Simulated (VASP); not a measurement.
Wanted: the native input for a VASP 6.6.1 run.

* Task: relaxation of cell and atoms
* Functional: rev-vdW-DF2
* Potentials or basis: VASP PAW PBE potentials, release 64 (Sb, Mg)
* Cutoff: 600 eV
* k mesh: 5 × 5 × 5
* Occupations: fermi-dirac, width 0.05 eV
* Spin: no spin polarisation
* Further INCAR settings: ALGO = Fast; EDIFF = 1e-07; IBRION = 2; EDIFFG = -0.01; NSW = 40; ISIF = 3

The structure of Mg3Sb lies in POSCAR:

```
Mg3Sb
1.0
    0.0000000000      3.6508170000      3.6508170000
    3.6508170000      0.0000000000      3.6508170000
    3.6508170000      3.6508170000      0.0000000000
Sb Mg
1 3
Direct
    0.5000000000      0.5000000000      0.5000000000
    0.7500000000      0.7500000000      0.7500000000
    0.2500000000      0.2500000000      0.2500000000
    0.0000000000      0.0000000000      0.0000000000
```

The cell comes from a database or a generator and needn't be the stable form of this composition.

The input as run:

INCAR

```
SYSTEM = Mg3Sb
PREC = Accurate
ENCUT = 600
EDIFF = 1E-7
ISMEAR = -1
SIGMA = 0.05
LREAL = .FALSE.
LASPH = .TRUE.
NELM = 80
ALGO = Fast
ISIF = 3
LWAVE = .FALSE.
LCHARG = .FALSE.
GGA = MK
LUSE_VDW = .TRUE.
AGGAC = 0.0
PARAM1 = 0.1234
PARAM2 = 0.711357
ZAB_VDW = -1.8867
IBRION = 2
NSW = 40
EDIFFG = -0.01
```

KPOINTS

```
regular mesh
0
G
  5 5 5
  0 0 0
```

Potentials or basis: VASP PAW PBE potentials, release 64 (Sb, Mg).

Command:

```console
$ cat potpaw_PBE.64/Sb/POTCAR potpaw_PBE.64/Mg/POTCAR > POTCAR
$ mpirun -np 1 vasp_std > vasp.out
```

It gave:

- Relaxed volume: 23.84 Å³/atom
- Relaxed cell: a = 5.128 Å, b = 5.128 Å, c = 5.128 Å, α = 60.00°, β = 60.00°, γ = 60.00°
- Space group after relaxing (to 0.05 Å): Fm-3m (No. 225)
- Energy gained by relaxing: 1.0 meV/atom
- Ionic steps: 3
- Pressure after relaxing: 0.0 GPa
- Band gap on the k mesh: none (metal or under the smearing width)

Caveat: the PAW data sets were made with another functional, which shifts forces and pressure a little.

It took 3.4 min on 1 thread of Intel(R) Xeon(R) 6975P-C (Granite Rapids), with other jobs on the host, peak memory 0.63 GiB.
